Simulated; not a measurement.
Crystal: SnSeS.

```
Sn Se S
1.0
     3.76020    0.00000    0.00000
    -1.88010    3.25643    0.00000
     0.00000    0.00000    6.36403
Sn Se S
1 1 1
Cartesian
  0.0000 2.1710 0.0487
  0.0000 0.0000 4.8221
  1.8801 1.0855 1.4933
```

The cell comes from a database or a generator and needn't be the stable form of this composition.

* Program: an electronic-structure code
* Task: relaxation of cell and atoms
* Functional: PBEsol
* Potentials or basis: all-electron LAPW, scalar-relativistic
* Basis error allowed: 0.002 eV/atom
* k mesh: 8 × 8 × 4
* Occupations: fermi-dirac, width 0.05 eV
* Spin: no spin polarisation

At the start: volume 25.98 Å³/atom.

Task: Where does the relaxation end?

Result: Over 7 steps the energy falls by 3.0 meV/atom and the volume is 24.59 Å³/atom (-5.3 %); space group P3m1 (No. 156, to 0.05 Å).

Step by step:
```csv
step,energy change (eV),largest force (eV/Å),volume (Å³)
1,0.0000,0.0489,77.93
2,-0.0064,0.0559,75.81
3,-0.0075,0.0202,75.16
4,-0.0086,0.0447,74.18
5,-0.0090,0.0230,73.67
6,-0.0091,0.0016,73.78
7,-0.0091,0.0016,73.78
```

Final structure:
```xyz
3
Lattice="3.7341 0.0000 0.0000 -1.8671 3.2338 0.0000 0.0000 0.0000 6.1096" Properties=species:S:1:pos:R:3 pbc="T T T"
Sn    0.0000    2.1559    0.0478
Se    0.0000    0.0000    4.5556
S     1.8671    1.0779    1.5063
```

Caveat: this functional lacks dispersion, which binds the layers, so the pressure and a relaxed spacing across them are unreliable.

Run time: the PBEsol cell relaxation behind this (3 atoms in its input) took 2.9 min (wall time) on 2 threads of Intel Xeon at 2.5 GHz (Skylake/Cascade Lake), with a peak memory of 0.42 GiB. The command was `dft run input.yaml --threads 2 --pin off --max-ram 8192MiB --backend cpu --events-out ev --progress --plain --runs-dir out`. The host was shared, and the program was a development build.
